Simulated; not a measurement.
A plane-wave DFT run (scalar-relativistic PAW potentials unless the input names others): input and command.

```yaml
crystal:
  lattice:
    - [-4.845003261, 4.845003261, 1.7506044158]
    - [4.845003261, -4.845003261, 1.7506044158]
    - [4.845003261, 4.845003261, -1.7506044158]
  atoms:
    - { symbol: Xx, position: [0.0, 0.0, 0.0] }
    - { symbol: Ti, position: [0.30638203, 0.37215135, 0.67853339] }
    - { symbol: Ti, position: [0.62784865, 0.30638203, 0.93423068] }
    - { symbol: Ti, position: [0.37215135, 0.69361796, 0.06576932] }
    - { symbol: Ti, position: [0.69361796, 0.62784865, 0.32146661] }
    - { symbol: Se, position: [0.05821282, 0.2714858, 0.32969862] }
    - { symbol: Se, position: [0.7285142, 0.05821282, 0.78672702] }
    - { symbol: Se, position: [0.2714858, 0.94178718, 0.21327298] }
    - { symbol: Se, position: [0.94178718, 0.7285142, 0.67030138] }
basis:
  ecutwfc: 420
kpoints:
  mp_grid: { grid: [12, 12, 12] }
hamiltonian:
  xc: pbe
scf:
  occupations: { method: gaussian, width: 0.1 }
  max_iter: 50
output:
  forces: true
  eigenvalues: true
  stress: true
relax:
  adjacent_minimum: "off"
  f_tol: 0.01
  max_steps: 80
  cell: { stress_tol: 0.05 }
```

```bash
dft run input.yaml --threads 4 --pin off --max-ram 8192MiB --backend cpu --events-out ev --progress --plain --runs-dir out
```

Task: Will this input run?

Result: The program refuses it, because of an unknown element (crystal.atoms[0].symbol: "Ti" → "Xx"). With the sound run's settings it is accepted.

Abridged log:
```
Error: YAML parse error: error: line 7 column 17: `Xx` is not an element symbol (H … Og, case-exact)
 --> <input>:7:17
  |
5 |     - [4.845003261, 4.845003261, -1.7506044158]
6 |   atoms:
7 |     - { symbol: Xx, position: [0.0, 0.0, 0.0] }
  |                 ^ `Xx` is not an element symbol (H … Og, case-exact)
8 |     - { symbol: Ti, position: [0.30638203, 0.37215135, 0.67853339] }
9 |     - { symbol: Ti, position: [0.62784865, 0.30638203, 0.93423068] }
  |
```